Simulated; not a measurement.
MgSe (started from an entry of an open crystallographic database), relaxed with r2SCAN, was run in a plane-wave code under altered settings. All numbers are computed, without spin polarisation but where a row says otherwise.

```xyz
2
Lattice="0.0000 2.7363 2.7363 2.7363 0.0000 2.7363 2.7363 2.7363 0.0000" Properties=species:S:1:pos:R:3 pbc="T T T"
Mg    0.0000    0.0000    0.0000
Se    2.7363    2.7363    2.7363
```

The base run's other keys:
```yaml
kpoints:
  mp_grid: { grid: [6, 6, 6] }
hamiltonian:
  xc: pbe
scf:
  occupations: { method: fixed }
  n_extra_bands: 4
```

It takes 6 iterations with 821 plane waves at 420 eV and 16 k points, and leaves a mean stress of +1.26 GPa. The gap over this mesh is 1.802 eV.

Outcomes, with energy and stress as changes against the base:

| setting | outcome | ΔF (meV/atom) | Δ mean stress (GPa) | gap on the mesh (eV) | iterations |
| --- | --- | --- | --- | --- | --- |
| scf.mixing.ndim: 30 | converged | 0.0 | 0.00 | 1.802 | 6 |
| basis.ecutwfc: 40 | refused | – | – | – | – |
| scf.mixing.preconditioner: kerker | converged | 0.0 | 0.00 | 1.802 | 7 |
| scf.n_bands: 12 | refused | – | – | – | – |
| kpoints.mp_grid.grid: [3, 3, 3] | converged | +146 | +1.56 | 2.485 | 6 |
| scf.mixing.beta: 5.0 | refused | – | – | – | – |
| scf.n_extra_bands: 0 | converged | 0.0 | 0.00 | 1.802 | 6 |
| kpoints.mp_grid.grid: [1, 1, 1] | converged | +5889 | +47.67 | 2.257 | 7 |
| scf.mixing.beta: 0.005 | converged, warned | 0.0 | 0.00 | 1.802 | 10 |
| scf.n_extra_bands: 5000 | refused | – | – | – | – |
| hamiltonian.pseudopotentials: nc (cutoff then 1170 eV) | converged | – | -0.01 | 1.795 | 7 |
| hamiltonian.xc: pbesol | converged | – | -2.02 | 1.752 | 6 |
| hamiltonian.xc: scan | refused | – | – | – | – |

A dash marks a value that wasn't obtained or can't be compared. Stress is positive in compression.

- basis.ecutwfc: 40. The input is refused before any iteration. Error: inconsistent input (scf.n_extra_bands, basis.ecutwfc, kpoints): n_bands = 17 exceeds the smallest per-k basis n_pw = 15 (k-point 0, counted from 0 among those solved) — raise basis.ecutwfc or lower scf.n_extra_bands
- scf.n_bands: 12. The input is refused before any iteration. Error: YAML parse error: line 16 column 3: unknown field `n_bands`, expected one of max_iter, algorithm, n_extra_bands, self_checks, convergence, lower_state_search, omitted_lower_state_checks, lower_solution_reach, mixing, occupations, eigensolver, initial_density, exx
- kpoints.mp_grid.grid: [3, 3, 3]. The free energy moves by +146 meV an atom, the mean stress by +1.56 GPa and the gap on the mesh by +0.684 eV (to 2.485). The gap changes mostly because other points are sampled; a mesh that misses a band edge overestimates it. The mesh is too coarse.
- scf.mixing.beta: 5.0. The program doesn't start. Error: invalid value for `scf.mixing.beta`: must be finite and in (0, 1]; got 5
- kpoints.mp_grid.grid: [1, 1, 1]. The free energy moves by +5889 meV an atom, the mean stress by +47.67 GPa and the gap on the mesh by +0.455 eV (to 2.257). The gap changes mostly because other points are sampled; a mesh that misses a band edge overestimates it. The mesh is too coarse.
- scf.mixing.beta: 0.005. It converges in 10 iterations against the base's 6. This key steers the way to the solution, not the solution: the results stay as they were. Warned: negative dielectric reading.
- scf.n_extra_bands: 5000. It is rejected at once. Error: inconsistent input (scf.n_extra_bands, basis.ecutwfc, kpoints): n_bands = 5013 exceeds the smallest per-k basis n_pw = 782 (k-point 15, counted from 0 among those solved) — raise basis.ecutwfc or lower scf.n_extra_bands
- hamiltonian.pseudopotentials: nc. Another set of potentials replaces the default one; the cutoff becomes 1170 eV and the cell holds 26 electrons (base 26). The mean stress moves by -0.01 GPa and the gap on the mesh by -0.006 eV (to 1.795). Totals and absolute levels hang on the potentials; gap and stress can be compared.
- hamiltonian.xc: pbesol. The mean stress moves by -2.02 GPa and the gap on the mesh by -0.049 eV (to 1.752). It's another functional on the same cell, so totals aren't comparable.
- hamiltonian.xc: scan. It is rejected at once. Error: YAML parse error: line 12 column 7: hamiltonian.xc: unknown variant `scan`, expected one of […]

Within 1 meV an atom, 0.1 GPa and 0.005 eV of the base stay: scf.mixing.ndim: 30; scf.mixing.preconditioner: kerker; scf.n_extra_bands: 0; scf.mixing.beta: 0.005.

The runs are scalar-relativistic, without spin-orbit coupling.
